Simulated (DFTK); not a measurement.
# CsH (Fm-3m) in DFTK: equation of state

How stiff is CsH in PBEsol, and what volume does it want? The cell is scaled to several volumes.

Everything below comes from runs of DFTK 0.8.2. Logs are shortened: lines on timing, memory, paths and dates and some standing lists are left out, and cuts for length are marked.

## (1) The structure

It takes space group Fm-3m (No. 225, cubic). The conventional cell has a = 6.376 Å, b = 6.376 Å, c = 6.376 Å, α = 90.00°, β = 90.00°, γ = 90.00°. Around Cs (site symmetry m-3m) lie 6 H at 3.19 Å. Around H (site symmetry m-3m) lie 6 Cs at 3.19 Å.

## (2) Equation of state, PBEsol

Contents of run.jl:

```julia
using DFTK
using PseudoPotentialData
using Unitful, UnitfulAtomic
using LinearAlgebra, Printf
include("save.jl")
disable_threading()

# lattice vectors are the columns
lattice = austrip(1u"Å") * [           0.0          3.188          3.188;
                    3.188            0.0          3.188;
                    3.188          3.188            0.0]
symbols   = [:Cs, :H]
positions = [[0.0, 0.0, 0.0],
             [0.5, 0.5, 0.5]]
pseudopotentials = PseudoFamily("dojo.nc.sr.pbesol.v0_4_1.standard.upf")
elements = Dict(s => ElementPsp(s, pseudopotentials) for s in unique(symbols))
atoms    = [elements[s] for s in symbols]

build_model(lattice, positions; symmetries=true) =
    model_DFT(lattice, atoms, positions;
              functionals=PBEsol(),
              temperature=austrip(0.05u"eV"),
              smearing=Smearing.FermiDirac(),
              symmetries)
Ecut  = 36.0  # hartree
kgrid = [7, 7, 7]
tol   = 1e-6
to_GPa = ustrip(uconvert(u"GPa", 1u"hartree/bohr^3"))

results["points"] = []
for scale in [0.94, 0.96, 0.98, 1.0, 1.02, 1.04, 1.06]
    println("\n=== scale = ", scale)
    model = build_model(cbrt(scale) * lattice, positions)
    basis = PlaneWaveBasis(model; Ecut, kgrid)
    t0 = time()
    scfres = self_consistent_field(basis;
                                   tol,
                                   nbandsalg=AdaptiveBands(model; n_bands_converge=10))
    seconds = time() - t0
    @printf "SCF: %d iterations, %.1f s\n" scfres.n_iter seconds
    forces = compute_forces_cart(scfres)
    stress = compute_stresses_cart(scfres)
    @printf "V = %.5f Å^3  F = %.8f Ha  max force = %.5f eV/Å  p = %.4f GPa\n" ustrip(auconvert(u"Å^3", model.unit_cell_volume)) scfres.energies.total ustrip(auconvert(u"eV/Å", maximum(norm, forces))) (-tr(stress) / 3 * to_GPa)
    push!(results["points"], save_scf!(scfres; forces, stress, d=Dict{String,Any}("seconds" => seconds, "n_matvec" => get(scfres, :n_matvec, 0))))
end

# third-order Birch-Murnaghan fit in x = V^(-2/3)
V = [0.94, 0.96, 0.98, 1.0, 1.02, 1.04, 1.06] * abs(det(lattice))
E = [p["total"] for p in results["points"]]
x = V .^ (-2 / 3)
c = [x .^ 0 x x .^ 2 x .^ 3] \ E
Δ = c[3]^2 - 3c[2] * c[4]
if Δ > 0
    x0 = (-c[3] + sqrt(Δ)) / 3c[4]
    B0 = 4 / 9 * x0^(7 / 2) * (2c[3] + 6c[4] * x0)
    @printf "V0 = %.4f Å^3  B0 = %.2f GPa\n" ustrip(auconvert(u"Å^3", x0^(-3 / 2))) B0 * to_GPa
end
```

Potentials or basis: dojo.nc.sr.pbesol.v0_4_1.standard.upf (PBEsol).

Run with:

```bash
julia --threads=1 run.jl  # save.jl only writes the numbers to a file and isn't shown; printed stress counts tension as positive; times include loading and compiling
```

Log:

```text
=== scale = 0.94
n     Energy            log10(ΔE)   log10(Δρ)   Diag   Δtime
---   ---------------   ---------   ---------   ----   ------
  1   -23.91725279591                   -0.80    6.3    3.57s
  2   -23.95599238607       -1.41       -1.32    2.0    2.11s
  3   -23.95863628724       -2.58       -1.70    4.4    2.51s
  4   -23.95906833152       -3.36       -2.50    2.0    1.84s
  5   -23.95909009508       -4.66       -2.95    4.2    2.51s
  6   -23.95909114054       -5.98       -3.83    3.8    2.17s
  7   -23.95909120761       -7.17       -4.20    5.0    2.81s
  8   -23.95909121377       -8.21       -5.04    2.2    1.32s
  9   -23.95909121392       -9.80       -5.33    4.9    2.71s
 10   -23.95909121395      -10.60       -5.83    2.1    1.83s
[... 53 further cycles ...]
  1   -23.91451675117                   -0.80    5.8    2.75s
  2   -23.95504534068       -1.39       -1.33    2.1    1.92s
  3   -23.95766228922       -2.58       -1.70    4.2    2.53s
  4   -23.95814716973       -3.31       -2.46    2.0    1.87s
  5   -23.95817307816       -4.59       -2.97    4.3    2.66s
  6   -23.95817437813       -5.89       -3.78    4.0    2.33s
  7   -23.95817445702       -7.10       -4.30    4.7    2.83s
  8   -23.95817446158       -8.34       -5.24    3.4    2.19s
  9   -23.95817446170       -9.93       -5.45    5.0    2.97s
 10   -23.95817446171      -10.84       -6.22    2.0    1.85s
SCF: 10 iterations, 24.7 s
V = 68.68957 Å^3  F = -23.95817446 Ha  max force = 0.00000 eV/Å  p = -0.9598 GPa
V0 = 61.0520 Å^3  B0 = 10.09 GPa
```

Run time: 7 min. Hardware: 1 thread of AMD EPYC 9R45 (Zen 5), shared host; peak memory 1.8 GiB.

Results:

```
Equilibrium volume : 30.53 Å³/atom (rough: see the caveat)
Bulk modulus       : 10.1 GPa (rough)
```

Energy against volume, from the lowest point:
```csv
volume (Å³/atom),energy (meV/atom)
30.457,0.00
31.105,0.33
31.753,1.45
32.401,3.29
33.049,5.78
33.697,8.86
34.345,12.47
```

Caveat: the minimum lies near or beyond the end of the volumes run.

## (3) Single point, PBEsol, 30.46 Å³/atom (volume scaled by 0.94)

run.jl is that of step 2.

Potentials or basis: dojo.nc.sr.pbesol.v0_4_1.standard.upf (PBEsol).

Run with:

```bash
julia --threads=1 run.jl  # one pass of the loop, scale = 0.94; save.jl only writes the numbers to a file and isn't shown; printed stress counts tension as positive; times include loading and compiling
```

Log:

```text
=== scale = 0.94
n     Energy            log10(ΔE)   log10(Δρ)   Diag   Δtime
---   ---------------   ---------   ---------   ----   ------
  1   -23.91725279591                   -0.80    6.3    3.57s
  2   -23.95599238607       -1.41       -1.32    2.0    2.11s
  3   -23.95863628724       -2.58       -1.70    4.4    2.51s
  4   -23.95906833152       -3.36       -2.50    2.0    1.84s
  5   -23.95909009508       -4.66       -2.95    4.2    2.51s
  6   -23.95909114054       -5.98       -3.83    3.8    2.17s
  7   -23.95909120761       -7.17       -4.20    5.0    2.81s
  8   -23.95909121377       -8.21       -5.04    2.2    1.32s
  9   -23.95909121392       -9.80       -5.33    4.9    2.71s
 10   -23.95909121395      -10.60       -5.83    2.1    1.83s
[... 53 further cycles ...]
  1   -23.91451675117                   -0.80    5.8    2.75s
  2   -23.95504534068       -1.39       -1.33    2.1    1.92s
  3   -23.95766228922       -2.58       -1.70    4.2    2.53s
  4   -23.95814716973       -3.31       -2.46    2.0    1.87s
  5   -23.95817307816       -4.59       -2.97    4.3    2.66s
  6   -23.95817437813       -5.89       -3.78    4.0    2.33s
  7   -23.95817445702       -7.10       -4.30    4.7    2.83s
  8   -23.95817446158       -8.34       -5.24    3.4    2.19s
  9   -23.95817446170       -9.93       -5.45    5.0    2.97s
 10   -23.95817446171      -10.84       -6.22    2.0    1.85s
SCF: 10 iterations, 24.7 s
V = 68.68957 Å^3  F = -23.95817446 Ha  max force = 0.00000 eV/Å  p = -0.9598 GPa
V0 = 61.0520 Å^3  B0 = 10.09 GPa
```

It took 27 s on 1 thread of AMD EPYC 9R45 (Zen 5), shared host.

Results:

```yaml
Free_energy: -651.9601 eV
Pressure: 0.0 GPa
Band_gap_on_the_k_mesh: 2.34 eV, direct
```

Caveat: spin-orbit coupling is left out, which moves the levels of the heavy elements; an odd mesh through Γ misses points on the zone boundary, where band edges often lie.

## (4) Single point, PBEsol, 31.10 Å³/atom (volume scaled by 0.96)

run.jl is that of step 3.

Run with:

```bash
julia --threads=1 run.jl  # one pass of the loop, scale = 0.96; save.jl only writes the numbers to a file and isn't shown; printed stress counts tension as positive; times include loading and compiling
```

Wall time 25 s (1 thread of AMD EPYC 9R45 (Zen 5), shared host).

Results (log left out):

| Property | Result |
| --- | --- |
| Free energy | -651.9594 eV |
| Pressure | -0.2 GPa |
| Band gap on the k mesh | 2.37 eV, direct |

Caveat: spin-orbit coupling is left out, which moves the levels of the heavy elements; an odd mesh through Γ misses points on the zone boundary, where band edges often lie.

## (5) Single point, PBEsol, 31.75 Å³/atom (volume scaled by 0.98)

run.jl is that of step 4.

Run with:

```bash
julia --threads=1 run.jl  # one pass of the loop, scale = 0.98; save.jl only writes the numbers to a file and isn't shown; printed stress counts tension as positive; times include loading and compiling
```

It took 25 s on 1 thread of AMD EPYC 9R45 (Zen 5), shared host.

It converged, with:

```
Free energy            : -651.9572 eV
Pressure               : -0.4 GPa
Band gap on the k mesh : 2.39 eV, direct
```

Caveat: spin-orbit coupling is left out, which moves the levels of the heavy elements; an odd mesh through Γ misses points on the zone boundary, where band edges often lie.

## (6) Single point, PBEsol, 32.40 Å³/atom

run.jl is that of step 5.

Potentials or basis: dojo.nc.sr.pbesol.v0_4_1.standard.upf (PBEsol).

Run with:

```bash
julia --threads=1 run.jl  # one pass of the loop, scale = 1.0; save.jl only writes the numbers to a file and isn't shown; printed stress counts tension as positive; times include loading and compiling
```

Run time: 25 s. Hardware: 1 thread of AMD EPYC 9R45 (Zen 5), shared host.

It converged, with:

| Item | Value |
| --- | --- |
| Free energy | -651.9535 eV |
| Pressure | -0.5 GPa |
| Band gap on the k mesh | 2.41 eV, direct |

Caveat: spin-orbit coupling is left out, which moves the levels of the heavy elements; an odd mesh through Γ misses points on the zone boundary, where band edges often lie.

## (7) Single point, PBEsol, 33.05 Å³/atom (volume scaled by 1.02)

run.jl is that of step 6.

Run with:

```bash
julia --threads=1 run.jl  # one pass of the loop, scale = 1.02; save.jl only writes the numbers to a file and isn't shown; printed stress counts tension as positive; times include loading and compiling
```

Wall time 25 s (1 thread of AMD EPYC 9R45 (Zen 5), shared host).

It converged, with:

| Property | Result |
| --- | --- |
| Free energy | -651.9485 eV |
| Pressure | -0.7 GPa |
| Band gap on the k mesh | 2.43 eV, direct |

Caveat: spin-orbit coupling is left out, which moves the levels of the heavy elements; an odd mesh through Γ misses points on the zone boundary, where band edges often lie.

## (8) Single point, PBEsol, 33.70 Å³/atom (volume scaled by 1.04)

run.jl is that of step 7.

Run with:

```bash
julia --threads=1 run.jl  # one pass of the loop, scale = 1.04; save.jl only writes the numbers to a file and isn't shown; printed stress counts tension as positive; times include loading and compiling
```

It took 25 s on 1 thread of AMD EPYC 9R45 (Zen 5), shared host.

Results (log left out):

```yaml
Free_energy: -651.9424 eV
Pressure: -0.8 GPa
Band_gap_on_the_k_mesh: 2.45 eV, direct
```

Caveat: spin-orbit coupling is left out, which moves the levels of the heavy elements; an odd mesh through Γ misses points on the zone boundary, where band edges often lie.

## (9) Single point, PBEsol, 34.34 Å³/atom (volume scaled by 1.06)

run.jl is that of step 8.

Potentials or basis: dojo.nc.sr.pbesol.v0_4_1.standard.upf (PBEsol).

Run with:

```bash
julia --threads=1 run.jl  # one pass of the loop, scale = 1.06; save.jl only writes the numbers to a file and isn't shown; printed stress counts tension as positive; times include loading and compiling
```

Wall time 25 s (1 thread of AMD EPYC 9R45 (Zen 5), shared host).

The run converged. Its results:

| Property | Result |
| --- | --- |
| Free energy | -651.9351 eV |
| Pressure | -1.0 GPa |
| Band gap on the k mesh | 2.46 eV, direct |

Caveat: spin-orbit coupling is left out, which moves the levels of the heavy elements; an odd mesh through Γ misses points on the zone boundary, where band edges often lie.
